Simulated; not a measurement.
BaCo2As2: relaxation of cell and atoms with LDA

Crystal: BaCo2As2.

```
Ba As Co
1.0
    -2.00097    2.00097    6.19561
     2.00097   -2.00097    6.19561
     2.00097    2.00097   -6.19561
Ba As Co
1 2 2
Direct
  0.00000 0.00000 0.00000
  0.34292 0.34292 0.00000
  0.65708 0.65708 0.00000
  0.25000 0.75000 0.50000
  0.75000 0.25000 0.50000
```

The cell is a database's computed one.

```json
{
 "Program": "unnamed code",
 "Task": "relaxation of cell and atoms",
 "Functional": "LDA",
 "Potentials or basis": "built-in PAW",
 "Cutoff": "420 eV (not typed: the program's choice for these potentials)",
 "k mesh": "9 × 9 × 9",
 "Occupations": "fermi-dirac, width 0.05 eV",
 "Spin": "collinear spin, ferromagnetic start",
 "Starting moments": "[0.0, 0.0, 0.0, 2.0, 2.0] μB"
}
```

| Property | Result |
| --- | --- |
| Relaxed volume | 18.11 Å³/atom |
| Relaxed cell | a = 6.889 Å, b = 6.889 Å, c = 6.889 Å, α = 148.19°, β = 148.19°, γ = 45.61° |
| Space group after relaxing (to 0.05 Å) | I4/mmm (No. 139) |
| Energy gained by relaxing | 43.4 meV/atom |
| Ionic steps | 8 |
| Pressure after relaxing | 0.0 GPa |
| Net moment | 0.00 μB per cell |
| Absolute moment | 0.00 μB per cell |

Step by step:
```csv
step,energy change (eV),largest force (eV/Å),volume (Å³)
1,0.0000,0.0060,99.23
2,-0.1575,0.3503,90.16
3,-0.1915,0.1132,91.20
4,-0.2044,0.1851,91.06
5,-0.2169,0.0707,90.89
6,-0.2187,0.0101,90.45
7,-0.2188,0.0005,90.57
8,-0.2169,0.0005,90.57
```

Final structure:
```
Ba As Co
1.0
    -1.88816    1.88816    6.35092
     1.88816   -1.88816    6.35092
     1.88816    1.88816   -6.35092
Ba As Co
1 2 2
Direct
  0.00000 0.00000 0.00000
  0.34994 0.34994 0.00000
  0.65006 0.65006 0.00000
  0.25000 0.75000 0.50000
  0.75000 0.25000 0.50000
```

It took 3.4 min on 2 threads of Intel(R) Xeon(R) Platinum 8375C CPU @ 2.90GHz (Ice Lake), on a shared host, peak memory 0.81 GiB.

Caveat: the starting moments collapsed, and a magnetic state may lie lower; the plane-wave basis is chosen anew once the cell has moved, so the energies of steps on either side of that aren't comparable; the PAW data sets come from PBE, with cores solved anew for the run's functional, which leaves a small shift of forces and pressure; the starting moments weren't kept. Spin-orbit coupling is left out, which matters for the levels of Ba.
